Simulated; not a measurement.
A run of the program is set up as follows.

File input.yaml:

```yaml
crystal:
  lattice:
    - [2.7258966415, 0.0, 0.0]
    - [0.0, 2.7258966415, 0.0]
    - [0.0, 0.0, 3.643]
  atoms:
    - { symbol: Ir, position: [0.0, 0.0, 0.0], spin: 2.1 }
    - { symbol: Mn, position: [0.5, 0.5, 0.5], spin: 5.5 }
hamiltonian:
  xc: pbe
  pseudopotentials: { kind: paw }
magnetization:
  spin_polarized: true
kpoints:
  mp_grid: { grid: [10, 10, 7] }
scf:
  occupations: { method: fermi_dirac, width: 0.05 }
output:
  forces: true
  stress: true
  eigenvalues: true
```

Potentials or basis: built-in PAW.

The run is started by

```console
$ dft run input.yaml --threads 2 --pin off --max-ram 5120MiB --backend cpu --events-out ev --progress --plain --runs-dir out
```

(1) Predict the site moments.

(2) Estimate the net moment.

(3) Estimate the band gap on the k mesh.

(4) What does it give for the absolute moment?

Results:

(1) Ir -0.13; Mn +1.73 μB.

(2) 1.59 μB per cell.

(3) none (metal or under the smearing width).

(4) 1.98 μB per cell.

Timing: the PBE single point behind this (2 atoms in its input) needed 27 s of wall time on 2 threads of Arm Neoverse V2, with a peak memory of 0.57 GiB. The host was shared, and the program was a development build.
